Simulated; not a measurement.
# TiRh: pressure against volume

TiRh, P4/mmm, a = 2.949 Å, c = 3.384 Å. The structure is a COD entry; whether it is the stable form wasn't checked. The program: r2SCAN, PAW, 500 eV, Γ-centred 14×14×12 mesh on 2 atoms, Gaussian smearing 0.10 eV; no spin polarisation. Shape and atoms are relaxed at each volume; pressure is positive in compression.

| V (Å³/atom) | P (GPa) |
| --- | --- |
| 12.949 | ? |
| 13.391 | 23.69 |
| 13.832 | 14.49 |
| 14.274 | 6.66 |
| 14.715 | 0.00 |
| 15.157 | -5.68 |
| 15.598 | -10.51 |
| 16.187 | -15.84 |

Take V0 = 14.715 Å³/atom, fit the third-order Birch–Murnaghan form to the other rows, and predict the missing pressure.

With the Eulerian strain f = ½[(V0/V)^(2/3) − 1] and y = P/[3f(1 + 2f)^(5/2)], the form is the line y = B0 + 1.5 B0 (B0′ − 4) f. Rows (f, y): 0.03244, 208.0; 0.02106, 206.9; 0.01025, 205.9; -0.00977, 203.6; -0.01905, 202.7; -0.03079, 201.0. Means f = 0.0006900, y = 204.68; Σ(Δf)² = 0.003004, ΣΔfΔy = 0.3285; the slope is their ratio. y = 204.6 + 109.3 f GPa, so B0 = 204.6 GPa and B0′ = 4 + 2 × (109.3)/(3 × 204.6) = 4.36. At V = 12.949, f = 0.04449, y = 209.46 and P = 34.60 GPa. The run gave 34.50 GPa, so the fit is 0.10 GPa too high, a small miss on the scale of the series.

Wall times with 2 atoms in the input, where recorded: r2SCAN fixed-volume relaxation (7 runs), 27 to 49 s each; r2SCAN cell relaxation, 97 s. They ran on one thread of Arm Neoverse V2. This isn't a like-for-like benchmark. The hosts were shared, and the program was a development build.
